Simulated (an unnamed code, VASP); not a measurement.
**Two plane-wave programs on TiSi**

INCAR

```
ALGO     = Normal         # electronic algorithm
EDIFF    = 1E-7           # SCF threshold, eV
ENCUT    = 520            # plane-wave cutoff, eV
GGA      = PE             # functional
ISIF     = 2              # what is computed and relaxed
ISMEAR   = -1             # smearing method
LASPH    = True           # aspherical terms in the spheres
LCHARG   = False          # write CHGCAR
LREAL    = False          # projectors in reciprocal space
LWAVE    = False          # write WAVECAR
NBANDS   = 15             # bands
NELM     = 100            # most SCF steps
PREC     = Accurate       # precision mode
SIGMA    = 0.05           # smearing width, eV
```

File KPOINTS:

```
k-points
0
Gamma
  10 10 7
```

POSCAR

```
TiSi
1.0
    1.8517983766     -2.1591565835      0.0000000000
    1.8517983766      2.1591565835      0.0000000000
    0.0000000000      0.0000000000      3.8785398820
Ti Si
1 1
Direct
    0.5000000000      0.5000000000      0.0000000000
    0.0000000000      0.0000000000      0.5000000000
```

File input.yaml:

```yaml
crystal:
  lattice:
    - [1.8517983766, -2.1591565835, 0.0]
    - [1.8517983766, 2.1591565835, 0.0]
    - [0.0, 0.0, 3.878539882]
  atoms:
    - { symbol: Ti, position: [0.5, 0.5, 0.0] }
    - { symbol: Si, position: [0.0, 0.0, 0.5] }
hamiltonian:
  xc: pbe
  pseudopotentials: { kind: paw }
kpoints:
  mp_grid: { grid: [10, 10, 7] }
scf:
  occupations: { method: fermi_dirac, width: 0.05 }
output:
  forces: true
  stress: true
  eigenvalues: true
  write_density: true
  write_potential: true
  elf: true
  volumetric_format: npy
```

Change from the starting cell: volume scaled by 1.06.

Alike in both runs: task single point; functional PBE; k mesh 10 × 10 × 7; occupations fermi-dirac, width 0.05 eV; no spin polarisation.

|  | VASP | unnamed code |
| --- | --- | --- |
| version | VASP 6.6.1 | unnamed code |
| potentials or method | VASP PAW PBE potentials, release 64 (Ti_sv, Si) | unnamed-code PAW |
| plane-wave cutoff (eV) | 520 | 420 |
| valence electrons in the cell | 16 | 16 |

|  | VASP | unnamed code | unnamed code less VASP |
| --- | --- | --- | --- |
| gap on the k mesh at the Fermi level (eV) | none | none | - |
| pressure (GPa) | -7.1 | -7.1 | +0.04 |
| largest component of the traceless stress (GPa) | 0.98 | 1.01 | +0.025 |

A gap of «none» marks a metal or a gap that the smearing closes.

Run times:

|  | VASP | unnamed code |
| --- | --- | --- |
| wall time | not given | 2.8 s |
| run on | 1 core | 2 threads |
| processor | Intel Xeon 6975P-C (Granite Rapids) | Arm Neoverse N1 |
| launch command | `mpirun -np 1 vasp_std > vasp.out` | `dft run input.yaml --threads 2 --pin off --max-ram 5120MiB --backend cpu --events-out ev --progress --plain --runs-dir out` |

Each run was timed once on a host shared with other jobs, which can slow it. A time includes anything else that the run computed. The unnamed code was a development build. These times show the scale of the cost.
